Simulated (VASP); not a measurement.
# MgTe (Fm-3m) in VASP: relaxation of cell and atoms with RPBE+D3(BJ)

Aim: the relaxation of cell and atoms of MgTe with RPBE+D3(BJ).

All numbers are computed with VASP 6.6.1; they aren't measurements. Logs are shortened: lines on timing, memory, paths and dates and some standing lists are left out, and cuts for length are marked.

### 1 The undisturbed crystal

Symmetry: Fm-3m, No. 225, cubic system. The conventional cell has a = 5.945 Å, b = 5.945 Å, c = 5.945 Å, α = 90.00°, β = 90.00°, γ = 90.00°. Te (site symmetry m-3m) has 6 Mg at 2.97 Å as nearest neighbours. Mg (site symmetry m-3m) is surrounded by 6 Te at 2.97 Å.

The cell comes from a database or a generator and needn't be the stable form of this composition.

### 2 Relaxation of cell and atoms, RPBE+D3(BJ) (cell strained at random at fixed volume)

run.py reads:

```python
from ase.calculators.vasp import Vasp
from ase.filters import FrechetCellFilter
from ase.io import read
from ase.optimize import BFGSLineSearch

atoms = read('MgTe.cif')
calc = Vasp(
    directory='calc',
    xc='rpbe',
    pp='PBE',
    setups='recommended',
    prec='Medium',
    encut=600,
    ediff=1e-06,
    ismear=0,
    sigma=0.05,
    lreal=False,
    lasph=True,
    nelm=100,
    algo='Fast',
    isif=2,
    lwave=False,
    lcharg=False,
    ivdw=12,
    kpts=[8, 8, 8],
    gamma=True,
)
atoms.calc = calc
opt = BFGSLineSearch(FrechetCellFilter(atoms), trajectory='relax.traj')
converged = opt.run(fmax=0.005, steps=40)
print('converged:', converged)

print('energy (eV):', atoms.get_potential_energy())
print('free energy (eV):', atoms.get_potential_energy(force_consistent=True))
print('forces (eV/A):')
print(atoms.get_forces())
print('stress (eV/A^3, Voigt):', atoms.get_stress())
print('Fermi level (eV):', calc.get_fermi_level())
print('cell (A, degrees):', atoms.cell.cellpar())
print('volume (A^3):', atoms.get_volume())
print('scaled positions:')
print(atoms.get_scaled_positions())
```

MgTe.cif reads:

```cif
data_MgTe
_cell_length_a 4.24779072
_cell_length_b 4.26468769
_cell_length_c 4.12991667
_cell_angle_alpha 59.81742097
_cell_angle_beta 60.34694778
_cell_angle_gamma 58.92935697
_space_group_name_H-M_alt 'P1'
_space_group_name_Hall 'P 1'
_space_group_IT_number 1
loop_
_space_group_symop_operation_xyz
'x,y,z'
loop_
_atom_site_label
_atom_site_type_symbol
_atom_site_symmetry_multiplicity
_atom_site_Wyckoff_symbol
_atom_site_fract_x
_atom_site_fract_y
_atom_site_fract_z
_atom_site_occupancy
Te1 Te 1 a 0.5000000000 0.5000000000 0.5000000000 1
Mg1 Mg 1 a 0.0000000000 0.0000000000 0.0000000000 1
```

Potentials or basis: VASP PAW PBE potentials, release 64 (Te, Mg).

On the command line:

```console
$ python run.py
```

Log:

```text
Step[ FC]     Time          Energy          fmax
BFGSLineSearch:    0[  0] --:--:--       -9.009771       2.1738
BFGSLineSearch:    1[  1] --:--:--       -9.574467       0.5056
BFGSLineSearch:    2[  2] --:--:--       -9.590525       0.1412
BFGSLineSearch:    3[  3] --:--:--       -9.592218       0.0347
BFGSLineSearch:    4[  4] --:--:--       -9.592322       0.0237
BFGSLineSearch:    5[  5] --:--:--       -9.592347       0.0077
BFGSLineSearch:    6[  6] --:--:--       -9.592382       0.0006
converged: True
energy (eV): -9.59238189
free energy (eV): -9.59238189
forces (eV/A):
[[ 0.  0.  0.]
 [-0. -0.  0.]]
stress (eV/A^3, Voigt): [-8.36202440e-06  1.32356631e-05 -3.22894488e-06  2.38129801e-05
 -1.08679529e-05  7.72685098e-06]
Fermi level (eV): 7.79518836
cell (A, degrees): [ 3.86707324  3.86708841  3.86704671 59.99762735 60.00005454 59.999215  ]
volume (A^3): 40.890341030965736
scaled positions:
[[0.5 0.5 0.5]
 [0.  0.  0. ]]
```

OUTCAR:

```text
ENCUT = 600.000000
   EDIFF = 1.00e-06
   GGA = RP
   PREC = Medium
   ISIF = 2
   ISMEAR = 0
   NELM = 100
   IVDW = 12
   LASPH = .TRUE.
   LREAL = .FALSE.
 IVDW          = 12

 ion  position               nearest neighbor table
   1  0.500  0.500  0.500-   2 2.73   2 2.73   2 2.73   2 2.73   2 2.73   2 2.73
   2  0.000  0.000  0.000-   1 2.73   1 2.73   1 2.73   1 2.73   1 2.73   1 2.73

  LATTYP: Found a base centered monoclinic cell.
 ALAT       =     5.4687158985
 B/A-ratio  =     1.0000386495
 C/A-ratio  =     0.7070999753
 COS(beta)  =    -0.7070871895

  Lattice vectors:

 A1 = (  -1.8980689841,   3.3691232079,  -0.0173825170)
 A2 = (  -1.8961533506,  -1.0848737435,  -3.1908778898)
 A3 = (  -0.0721782524,  -2.2435293386,   3.1487307514)

Analysis of symmetry for initial positions (statically):
=====================================================================
 Subroutine PRICEL returns:
 Original cell was already a primitive cell.

 Routine SETGRP: Setting up the symmetry group for a
 base centered monoclinic supercell.

 Subroutine GETGRP returns: Found  4 space group operations
 (whereof  4 operations were pure point group operations)
 out of a pool of  4 trial point group operations.

The static configuration has the point symmetry C_2h.

Analysis of symmetry for dynamics (positions and initial velocities):
=====================================================================
 Subroutine PRICEL returns:
 Original cell was already a primitive cell.

 Routine SETGRP: Setting up the symmetry group for a
 base centered monoclinic supercell.

 Subroutine GETGRP returns: Found  4 space group operations
 (whereof  4 operations were pure point group operations)
[... 136 lines left out ...]
  energy-cutoff  :      600.00
  volume of cell :       40.89
 maximum number of plane-waves:      1384
   NGX = 15   NGY = 15   NGZ = 15

 number of electron       7.9999993 magnetization

 Free energy of the ion-electron system (eV)
  ---------------------------------------------------
  ext. energy  EPLUGINS =         0.00000000
  ---------------------------------------------------
  free energy    TOTEN  =        -4.95460377 eV

  energy without entropy =       -4.95460377  energy(sigma->0) =       -4.95460377

 E-fermi :   7.7952     XC(G=0): -10.0262

 val. band max:        7.5136876614   @ k =   0.0000   0.0000   0.0000
 cond. band min:       8.1454426841   @ k =   0.5000   0.0000   0.5000
 fundamental gap:      0.6317550226
 Fermi energy:         7.7951883581

 k-point     1 :       0.0000    0.0000    0.0000
  band No.  band energies     occupation
      1      -5.6121      2.00000
      2       7.5131      2.00000
      3       7.5136      2.00000
      4       7.5137      2.00000
      5      11.7495      0.00000
      6      13.1818      0.00000
      7      13.1820      0.00000
      8      13.1825      0.00000
[... 243 lines left out ...]
 k-point    24 :       0.2500    0.3750    0.0000
  band No.  band energies     occupation
      1      -4.1006      2.00000
      2       3.1327      2.00000
      3       5.1840      2.00000
      4       5.5872      2.00000
      5       9.7988      0.00000
      6      11.1307      0.00000
      7      15.5727      0.00000
      8      15.6824      0.00000

 [... further k-points ...]

------------------------ aborting loop because EDIFF is reached ----------------------------------------

 Edisp (eV)   -4.63778

 E8    (eV) :    -3.0154

  FORCE on cell =-STRESS in cart. coord.  units (eV):
  Direction    XX          YY          ZZ          XY          YZ          ZX
  --------------------------------------------------------------------------------------
  -------------------------------------------------------------------------------------
  Total       0.00034    -0.00054     0.00013    -0.00032    -0.00097     0.00044
  in kB       0.01340    -0.02121     0.00517    -0.01241    -0.03815     0.01741
  external pressure =       -0.00 kB  Pullay stress =        0.00 kB

 VOLUME and BASIS-vectors are now :
 -----------------------------------------------------------------------------
  energy-cutoff  :      600.00
  volume of cell :       40.89
      direct lattice vectors                 reciprocal lattice vectors
     3.866400587 -0.040720126  0.059529655     0.258613727 -0.151644330 -0.102121217
     1.968331603  3.328403082  0.042147138     0.004756994  0.298954092 -0.104468879
     1.896153351  1.084873743  3.190877890    -0.004887583 -0.001119668  0.316678463

 POSITION                                       TOTAL-FORCE (eV/Angst)
 -----------------------------------------------------------------------------------
      3.86544      2.18628      1.64628         0.000000      0.000000      0.000000
      0.00000      0.00000      0.00000        -0.000000     -0.000000      0.000000
 -----------------------------------------------------------------------------------
    total drift:                               -0.000000     -0.000000     -0.000000

  FREE ENERGIE OF THE ION-ELECTRON SYSTEM (eV)
  ---------------------------------------------------
  free  energy   TOTEN  =        -9.5923818932 eV

  energy  without entropy=       -9.5923818932  energy(sigma->0) =       -9.59238189
```

INCAR:

```text
ENCUT = 600.000000
SIGMA = 0.050000
EDIFF = 1.00e-06
ALGO = Fast
GGA = RP
PREC = Medium
ISIF = 2
ISMEAR = 0
NELM = 100
IVDW = 12
LASPH = .TRUE.
LCHARG = .FALSE.
LWAVE = .FALSE.
LREAL = .FALSE.
```

Wall time 12 min (1 thread of Intel Xeon Platinum 8375C at 2.90GHz (Ice Lake), shared host); peak memory 0.19 GiB.

The run converged, but some of its settings lie outside the range that counts as converged (typed here: PREC = Medium), so its numbers aren't taken as properties of the crystal.

What came out:

- Free energy: -9.5924 eV
- Relaxed volume: 20.45 Å³/atom
- Relaxed cell: a = 3.867 Å, b = 3.867 Å, c = 3.867 Å, α = 60.00°, β = 60.00°, γ = 60.00°
- Space group after relaxing (to 0.05 Å): Fm-3m (No. 225)
- Energy gained by relaxing: 291.3 meV/atom
- Ionic steps: 7
- Pressure after relaxing: 0.0 GPa
- Band gap on the k mesh: 0.63 eV, indirect (least direct gap 3.24 eV)
- Dispersion energy per atom: -2.319 eV

Caveat: the PAW data sets were made with another functional, which shifts forces and pressure a little; spin-orbit coupling is left out, which moves the levels of the heavy elements.
